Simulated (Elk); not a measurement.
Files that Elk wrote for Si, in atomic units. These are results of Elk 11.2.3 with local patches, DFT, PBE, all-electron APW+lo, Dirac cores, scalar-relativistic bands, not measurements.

```xyz
4
Lattice="3.8313 0.0000 0.0000 -1.9157 3.3180 0.0000 0.0000 0.0000 6.3326" Properties=species:S:1:pos:R:3 pbc="T T T"
Si    0.0000    2.2120    0.3990
Si    1.9157    1.1060    3.5653
Si    0.0000    2.2120    2.7673
Si    1.9157    1.1060    5.9336
```

Structure from Materials Project entry mp-165 (possibly hypothetical), not relaxed further.

Settings: a Γ-centred 7×7×4 k mesh, Fermi–Dirac smearing of 0.0136 eV, R·Kmax = 8 on the mean sphere radius, lmax = 10, no spin polarisation; local orbitals for empty d or f shells were added to the species files; no run of a second program bears this one out, and levels, gaps and moments can depend on Elk's basis and start.

EVALCORE.OUT

```
Species :    1 (Si), atom :    1
 n =  1, l =  0, k =  1 :   -65.20633890    
 n =  2, l =  0, k =  1 :   -4.713475512    
 n =  2, l =  1, k =  1 :   -3.113679159    
 n =  2, l =  1, k =  2 :   -3.089936162    
Species :    1 (Si), atom :    2
 n =  1, l =  0, k =  1 :   -65.20633890    
 n =  2, l =  0, k =  1 :   -4.713475512    
 n =  2, l =  1, k =  1 :   -3.113679159    
 n =  2, l =  1, k =  2 :   -3.089936162    
Species :    1 (Si), atom :    3
 n =  1, l =  0, k =  1 :   -65.20633890    
 n =  2, l =  0, k =  1 :   -4.713475512    
 n =  2, l =  1, k =  1 :   -3.113679159    
 n =  2, l =  1, k =  2 :   -3.089936162    
Species :    1 (Si), atom :    4
 n =  1, l =  0, k =  1 :   -65.20633890    
 n =  2, l =  0, k =  1 :   -4.713475512    
 n =  2, l =  1, k =  1 :   -3.113679159    
 n =  2, l =  1, k =  2 :   -3.089936162
```

EFG.OUT

```
(electric field gradient tensor is in Cartesian coordinates)
Species :    1 (Si), atom :    1
 EFG tensor :
  0.2270807178E-01 -0.8037964208E-12 -0.4009631766E-12
 -0.8037964208E-12  0.2270807178E-01  0.2673566295E-12
 -0.4009631766E-12  0.2673566295E-12 -0.4541614355E-01
 trace :  -0.4440892099E-15
 eigenvalues :
 -0.4541614355E-01  0.2270807178E-01  0.2270807178E-01
Species :    1 (Si), atom :    2
 EFG tensor :
  0.2270807178E-01 -0.7466323354E-12  0.2956920664E-12
 -0.7466323354E-12  0.2270807178E-01 -0.2206645440E-12
  0.2956920664E-12 -0.2206645440E-12 -0.4541614355E-01
 trace :   0.3677613769E-15
 eigenvalues :
 -0.4541614355E-01  0.2270807178E-01  0.2270807178E-01
Species :    1 (Si), atom :    3
 EFG tensor :
  0.2270807178E-01 -0.6789030886E-12  0.3895743685E-12
 -0.6789030886E-12  0.2270807178E-01 -0.2877897188E-12
  0.3895743685E-12 -0.2877897188E-12 -0.4541614355E-01
 trace :   0.2012279232E-15
 eigenvalues :
 -0.4541614355E-01  0.2270807178E-01  0.2270807178E-01
Species :    1 (Si), atom :    4
 EFG tensor :
  0.2270807178E-01 -0.6216885365E-12 -0.2845192890E-12
 -0.6216885365E-12  0.2270807178E-01  0.2001689566E-12
 -0.2845192890E-12  0.2001689566E-12 -0.4541614355E-01
 trace :  -0.6938893904E-16
 eigenvalues :
 -0.4541614355E-01  0.2270807178E-01  0.2270807178E-01
```

LINENGY.OUT

```
Species : 1 (Si), atom : 1
 APW functions :
  l = 0, energy derivative = 0 :   0.1500000000    
  l = 1, energy derivative = 0 :   0.1500000000    
  l = 2, energy derivative = 0 :   0.1500000000    
  l = 3, energy derivative = 0 :   0.1500000000    
  l = 4, energy derivative = 0 :   0.1500000000    
  l = 5, energy derivative = 0 :   0.1500000000    
  l = 6, energy derivative = 0 :   0.1500000000    
  l = 7, energy derivative = 0 :   0.1500000000    
  l = 8, energy derivative = 0 :   0.1500000000    
  l = 9, energy derivative = 0 :   0.1500000000    
  l = 10, energy derivative = 0 :   0.1500000000    
 local-orbital functions :
  l.o. = 1, l = 0, energy derivative = 0 :   0.1500000000    
  l.o. = 1, l = 0, energy derivative = 1 :   0.1500000000    
  l.o. = 2, l = 1, energy derivative = 0 :   0.1500000000    
  l.o. = 2, l = 1, energy derivative = 1 :   0.1500000000    
  l.o. = 3, l = 2, energy derivative = 0 :   0.3000000000    
  l.o. = 3, l = 2, energy derivative = 1 :   0.3000000000    
  l.o. = 4, l = 2, energy derivative = 0 :   0.3000000000    
  l.o. = 4, l = 2, energy derivative = 1 :   0.3000000000    
  l.o. = 4, l = 2, energy derivative = 2 :   0.3000000000    
Species : 1 (Si), atom : 2
 APW functions :
  l = 0, energy derivative = 0 :   0.1500000000    
  l = 1, energy derivative = 0 :   0.1500000000    
  l = 2, energy derivative = 0 :   0.1500000000    
  l = 3, energy derivative = 0 :   0.1500000000    
  l = 4, energy derivative = 0 :   0.1500000000    
  l = 5, energy derivative = 0 :   0.1500000000    
  l = 6, energy derivative = 0 :   0.1500000000    
  l = 7, energy derivative = 0 :   0.1500000000    
  l = 8, energy derivative = 0 :   0.1500000000    
  l = 9, energy derivative = 0 :   0.1500000000    
  l = 10, energy derivative = 0 :   0.1500000000    
 local-orbital functions :
  l.o. = 1, l = 0, energy derivative = 0 :   0.1500000000    
  l.o. = 1, l = 0, energy derivative = 1 :   0.1500000000    
  l.o. = 2, l = 1, energy derivative = 0 :   0.1500000000    
  l.o. = 2, l = 1, energy derivative = 1 :   0.1500000000    
  l.o. = 3, l = 2, energy derivative = 0 :   0.3000000000    
  l.o. = 3, l = 2, energy derivative = 1 :   0.3000000000    
  l.o. = 4, l = 2, energy derivative = 0 :   0.3000000000    
  l.o. = 4, l = 2, energy derivative = 1 :   0.3000000000    
  l.o. = 4, l = 2, energy derivative = 2 :   0.3000000000    
Species : 1 (Si), atom : 3
 APW functions :
  l = 0, energy derivative = 0 :   0.1500000000    
  l = 1, energy derivative = 0 :   0.1500000000    
  l = 2, energy derivative = 0 :   0.1500000000    
  l = 3, energy derivative = 0 :   0.1500000000    
  l = 4, energy derivative = 0 :   0.1500000000    
  l = 5, energy derivative = 0 :   0.1500000000    
  l = 6, energy derivative = 0 :   0.1500000000    
  l = 7, energy derivative = 0 :   0.1500000000    
  l = 8, energy derivative = 0 :   0.1500000000    
  l = 9, energy derivative = 0 :   0.1500000000    
  l = 10, energy derivative = 0 :   0.1500000000    
 local-orbital functions :
  l.o. = 1, l = 0, energy derivative = 0 :   0.1500000000    
  l.o. = 1, l = 0, energy derivative = 1 :   0.1500000000    
  l.o. = 2, l = 1, energy derivative = 0 :   0.1500000000    
  l.o. = 2, l = 1, energy derivative = 1 :   0.1500000000    
  l.o. = 3, l = 2, energy derivative = 0 :   0.3000000000    
  l.o. = 3, l = 2, energy derivative = 1 :   0.3000000000    
  l.o. = 4, l = 2, energy derivative = 0 :   0.3000000000    
  l.o. = 4, l = 2, energy derivative = 1 :   0.3000000000    
  l.o. = 4, l = 2, energy derivative = 2 :   0.3000000000    
Species : 1 (Si), atom : 4
 APW functions :
  l = 0, energy derivative = 0 :   0.1500000000    
  l = 1, energy derivative = 0 :   0.1500000000    
  l = 2, energy derivative = 0 :   0.1500000000    
  l = 3, energy derivative = 0 :   0.1500000000    
  l = 4, energy derivative = 0 :   0.1500000000    
  l = 5, energy derivative = 0 :   0.1500000000    
  l = 6, energy derivative = 0 :   0.1500000000    
  l = 7, energy derivative = 0 :   0.1500000000    
  l = 8, energy derivative = 0 :   0.1500000000    
  l = 9, energy derivative = 0 :   0.1500000000    
  l = 10, energy derivative = 0 :   0.1500000000    
 local-orbital functions :
  l.o. = 1, l = 0, energy derivative = 0 :   0.1500000000    
  l.o. = 1, l = 0, energy derivative = 1 :   0.1500000000    
  l.o. = 2, l = 1, energy derivative = 0 :   0.1500000000    
  l.o. = 2, l = 1, energy derivative = 1 :   0.1500000000    
  l.o. = 3, l = 2, energy derivative = 0 :   0.3000000000    
  l.o. = 3, l = 2, energy derivative = 1 :   0.3000000000    
  l.o. = 4, l = 2, energy derivative = 0 :   0.3000000000    
  l.o. = 4, l = 2, energy derivative = 1 :   0.3000000000    
  l.o. = 4, l = 2, energy derivative = 2 :   0.3000000000
```

(1) Convert the first atom's largest eigenvalue in EFG.OUT to Vzz in SI units.

(2) The reference level, the valence-band top, lies at 0.21196 Ha. How far below it, in eV, is the 2p3/2 level of the first atom?

Results:

(1) Elk prints second derivatives of an electron's potential energy, so Vzz = −(-0.0454) × 9.7174×10²¹ V/m² = 0.44×10²¹ V/m².

(2) 89.85 eV.

Run time: the Elk run behind this (4 atoms in its input) took 2.2 min of wall time on one thread of Arm Neoverse V2. Launch command: `OMP_NUM_THREADS=1 elk`. The host was shared with other jobs.
